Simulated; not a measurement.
**Computed properties of LuPt$_{3}$**

```xyz
4
Lattice="4.0270 0.0000 0.0000 0.0000 4.0270 0.0000 0.0000 0.0000 4.0270" Properties=species:S:1:pos:R:3 pbc="T T T"
Lu    0.0000    0.0000    0.0000
Pt    0.0000    2.0135    2.0135
Pt    2.0135    0.0000    2.0135
Pt    2.0135    2.0135    0.0000
```

Atom numbers follow the list: Lu1, Pt2, Pt3, Pt4.

The geometry is COD entry 1523563, unchecked; take it as a test cell.

Spin polarisation is left out, and whether a magnetic state lies lower isn't shown here.

No spin–orbit coupling, which matters for the heavy atoms here.

All numbers are computed: DFT, LDA, all-electron LAPW, scalar-relativistic; DFT, LDA, PAW with the program's default frozen-core files, scalar-relativistic.

For LAPW: a Γ-centred 8×8×8 k mesh, Fermi–Dirac smearing of 0.03 eV, basis error target 1 meV/atom, no spin polarisation. PAW takes a cutoff of 420 eV at this cell (files made with PBE, cores remade for this functional). The runs share mesh, smearing and spin set-up. Values come from LAPW unless marked.

- Löwdin charges (with 0.38 e of the cell spilling out of the atomic basis, so their sizes and signs hang on that basis): Lu1 -0.34, Pt2 0.24 e
- Band gap: none: with an odd electron count and no spin polarisation the bands can't all be full, a metal in this set-up (in compounds, spin order or a distortion in a larger cell can open a gap)
- Volume per atom: 16.33 Å³

Bader charges (from the PAW run): what does the calculation give?

Lu1 +1.60, Pt2 -0.53 e.

Give the computed value. Pressure at this cell.

-5.43 GPa.

Give the computed value. Density of states at the Fermi level (0.2 eV bin).

3.17 states/eV per cell.

Of two timed runs behind this (inputs of 4 atoms), the shorter needed 40 s of wall time and the longer 4.1 min, on one thread of Arm Neoverse V1. Launch command: `dft run input.yaml --threads 1 --pin off --max-ram 4096MiB --backend cpu --events-out ev --progress --plain --runs-dir out`. The hosts were shared with other jobs. The program was a development build.
